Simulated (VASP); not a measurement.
# ZnCdO2 under changes of volume

One of the cells (14.965 Å³/atom); the others are scaled copies at fixed shape and fractional positions:

```xyz
4
Lattice="3.4693 0.0000 0.0000 -1.7346 3.0045 0.0000 0.0000 0.0000 5.7431" Properties=species:S:1:pos:R:3 pbc="T T T"
Cd    1.7346    1.0015    2.8166
Zn    0.0000    0.0000    5.7255
O     0.0000    0.0000    3.7366
O     1.7346    1.0015    0.5628
```

The cell comes from a database or a generator and needn't be the stable form of this composition.

```yaml
Program: VASP 6.6.1
Functional: PBEsol
Potentials_or_basis: VASP PAW PBE potentials, release 64 (Cd, Zn, O)
Cutoff: 520 eV
k_mesh: 9 × 9 × 5
Occupations: fermi-dirac, width 0.05 eV
Spin: no spin polarisation
```

```csv
volume (Å³/atom),energy over the lowest point (meV/atom),pressure (GPa),largest force (eV/Å)
13.792,0.76,1.6,0.149
14.085,0.00,-1.0,0.085
14.378,?,?,?
14.965,23.02,-7.3,0.149
15.259,37.59,-8.9,0.193
15.552,55.01,-10.3,0.233
```

Task: What does the run at 14.378 Å³/atom give?

Result: Energy over the lowest point 3.79 meV/atom; pressure -3.4 GPa; largest force 0.050 eV/Å.

Worked out: A Birch-Murnaghan fit of order 3 (a polynomial in V^(-2/3)) to the other rows has its minimum at 13.98 Å³/atom with B0 = V·E''(V) = 123 GPa and B' = 4.6 at fixed shape and positions, which overstates the stiffness. It gives 3.78 meV/atom at 14.378 Å³/atom, against the run's 3.79, and -dE/dV = -3.2 GPa, against -3.4.

Energies are extrapolated to zero smearing.

Caveats: the PAW data sets were made with another functional, which shifts forces and pressure a little.

Time and hardware: 6 timed runs behind this (PBEsol equation of state; inputs of 4 atoms) needed 32 to 47 s of wall time each (median 38 s), on one MPI rank of Intel Xeon 6975P-C (Granite Rapids). Launch command: `mpirun -np 1 vasp_std > vasp.out`. The hosts were shared with other jobs.
